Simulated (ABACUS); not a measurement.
**LaSe under changes of volume**

One of the cells (27.818 Å³/atom); the others are scaled copies at fixed shape and fractional positions:

```
La Se
1.0
     0.00000    3.03000    3.03000
     3.03000    0.00000    3.03000
     3.03000    3.03000    0.00000
La Se
1 1
Direct
  0.00000 0.00000 0.00000
  0.50000 0.50000 0.50000
```

| Quantity | Value |
| --- | --- |
| Program | ABACUS 3.10.1 |
| Functional | PBE |
| Potentials or basis | PseudoDojo NC SR 0.4.1 PBE standard |
| Cutoff | 1510 eV |
| Density cutoff | 6041 eV |
| Basis | plane waves |
| k mesh | 8 × 8 × 8 |
| Occupations | fermi-dirac, width 0.05 eV |
| Spin | no spin polarisation |

| volume (Å³/atom) | energy over the lowest point (meV/atom) | pressure (GPa) |
| --- | --- | --- |
| 26.149 | ? | ? |
| 26.705 | 25.27 | 5.0 |
| 27.262 | 11.17 | 3.2 |
| 27.818 | 2.95 | 1.6 |
| 28.374 | 0.00 | 0.1 |
| 28.931 | 1.78 | -1.1 |
| 29.487 | 7.80 | -2.3 |

Task: What does the run at 26.149 Å³/atom give?

Result: Energy over the lowest point 45.94 meV/atom; pressure 7.0 GPa.

Worked out: A Birch-Murnaghan fit of order 3 (a polynomial in V^(-2/3)) to the other rows has its minimum at 28.43 Å³/atom with B0 = V·E''(V) = 69 GPa and B' = 4.5. It gives 45.89 meV/atom at 26.149 Å³/atom, against the run's 45.94, and -dE/dV = 7.0 GPa, against 7.0.

Energies are extrapolated to zero smearing.

Cost: 7 timed runs behind this (PBE equation of state; inputs of 2 atoms) took 19 to 24 s of wall time each (median 23 s), on 4 MPI ranks of Intel Xeon Platinum 8488C (Sapphire Rapids). Launch command: `OMP_NUM_THREADS=1 mpirun -np 4 abacus > log`. The hosts were shared, so the times are rough.
